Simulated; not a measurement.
ZrSe2:

```xyz
3
Lattice="3.7980 0.0000 0.0000 -1.8990 3.2892 0.0000 0.0000 0.0000 6.1920" Properties=species:S:1:pos:R:3 pbc="T T T"
Zr    0.0000    0.0000    0.0000
Se    1.8990    1.0964    4.6440
Se    0.0000    2.1928    1.5480
```

* Program: an electronic-structure code
* Task: relaxation of cell and atoms
* Functional: RPBE
* Potentials or basis: built-in PAW
* Cutoff: 420 eV (not typed: the program's choice for these potentials)
* k mesh: 8 × 8 × 5
* Occupations: fermi-dirac, width 0.05 eV
* Spin: no spin polarisation

At the start: volume 25.78 Å³/atom.

Problem. Where does the relaxation end?

Solution. It ends after 14 steps and the volume is 34.49 Å³/atom (+33.8 %); space group P-3m1 (No. 164, to 0.05 Å).

The path:
```
step  energy change (eV)  largest force (eV/Å)  volume (Å³)
   1              0.0000                0.3545        77.35
   2             -0.0376                0.6122        84.60
   3             -0.0933                0.1917        90.04
   4             -0.1223                0.0996        89.24
   5             -0.1331                0.0428        91.23
   6             -0.1364                0.0243        93.96
   7             -0.1365                0.0011        94.19
   8             -0.1453                0.0006        94.19
   9             -0.1493                0.0030        96.36
  10             -0.1529                0.0322       100.16
  11             -0.1534                0.0071       101.18
  12             -0.1535                0.0135       103.51
  13             -0.1536                0.0004       103.48
  14             -0.1546                0.0002       103.48
```

Final structure:
```
Zr Se
1.0
     3.83968    0.00000    0.00000
    -1.91984    3.32526    0.00000
     0.00000    0.00000    8.10448
Zr Se
1 2
Direct
  0.00000 0.00000 0.00000
  0.66667 0.33333 0.80472
  0.33333 0.66667 0.19528
```

Caveat: the volume moved by over 15 %; the plane-wave basis is chosen anew once the cell has moved, so the energies of steps on either side of that aren't comparable; this functional lacks dispersion, which binds the layers, so the pressure and a relaxed spacing across them are unreliable, and here the layers came unbound; the volume moved by +34 % from the deposited cell, more than functionals usually miss; the PAW data sets come from PBE, with cores solved anew for the run's functional, which leaves a small shift of forces and pressure.

Cost: the RPBE cell relaxation behind this (3 atoms in its input) took 53 s (wall time) on 2 threads of Intel Xeon at 2.7 GHz, with a peak memory of 0.49 GiB. Launch command: `dft run input.yaml --threads 2 --pin off --max-ram 5632MiB --backend cpu --events-out ev --progress --plain --runs-dir out`. The host was shared, so the time is rough. The program was a development build.
